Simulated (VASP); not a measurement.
TaF3:

```
Ta F
1.0
     3.90120    0.00000    0.00000
     0.00000    3.90120    0.00000
     0.00000    0.00000    3.90120
Ta F
1 3
Direct
  0.00000 0.00000 0.00000
  0.00000 0.00000 0.50000
  0.00000 0.50000 0.00000
  0.50000 0.00000 0.00000
```

```yaml
Program: VASP 6.6.1
Task: relaxation of cell and atoms
Functional: BLYP
Potentials_or_basis: VASP PAW PBE potentials, release 64 (Ta_pv, F)
Cutoff: 600 eV
k_mesh: 5 × 5 × 5
Occupations: fermi-dirac, width 0.05 eV
Spin: no spin polarisation
```

At the start: pressure 30.8 GPa; volume 14.84 Å³/atom.

**Question.** Where does the relaxation end?

**Answer.** Over 19 steps the energy falls by 258.3 meV/atom and the volume is 18.06 Å³/atom (+21.6 %); space group Pm-3m (No. 221, to 0.05 Å).

Step by step:
```
step  energy change (eV)  largest force (eV/Å)  pressure (GPa)  volume (Å³)
   1              0.0000                0.0000           30.77        59.37
   2             -0.2999                0.0000          -13.41        87.39
   3             -1.0325                0.0000           -0.49        72.58
   4             -1.0330                0.0000           -0.09        72.30
   5             -1.0329                0.0000            0.29        72.03
   6             -1.0329                0.0000            0.28        72.03
   7             -1.0329                0.0000            0.27        72.04
   8             -1.0329                0.0000            0.26        72.04
   9             -1.0329                0.0000            0.26        72.04
  10             -1.0329                0.0000            0.26        72.04
  11             -1.0329                0.0000            0.26        72.04
  12             -1.0329                0.0000            0.26        72.04
  13             -1.0329                0.0000            0.26        72.05
  14             -1.0329                0.0000            0.25        72.05
  15             -1.0330                0.0000            0.24        72.07
  16             -1.0330                0.0000            0.18        72.10
  17             -1.0330                0.0000            0.10        72.15
  18             -1.0331                0.0000           -0.06        72.26
  19             -1.0331                0.0000            0.01        72.22
```

Final structure:
```cif
data_structure
_symmetry_space_group_name_H-M 'P 1'
_symmetry_Int_Tables_number 1
_cell_length_a 4.1644
_cell_length_b 4.1644
_cell_length_c 4.1644
_cell_angle_alpha 90.000
_cell_angle_beta 90.000
_cell_angle_gamma 90.000
_cell_volume 72.22
loop_
_atom_site_label
_atom_site_type_symbol
_atom_site_fract_x
_atom_site_fract_y
_atom_site_fract_z
_atom_site_occupancy
Ta1 Ta 0.00000 0.00000 0.00000 1
F1 F 0.00000 0.00000 0.50000 1
F2 F 0.00000 0.50000 0.00000 1
F3 F 0.50000 0.00000 0.00000 1
```

Caveat: the volume moved by over 15 % at a fixed basis, so the end points are rough; the PAW data sets were made with another functional, which shifts forces and pressure a little.

Time and hardware: the BLYP cell relaxation behind this (4 atoms in its input) needed 3.2 min on one MPI rank of AMD EPYC 9R45 (Zen 5). Launch command: `mpirun -np 1 vasp_std > vasp.out`. The host was shared, so the time is rough.
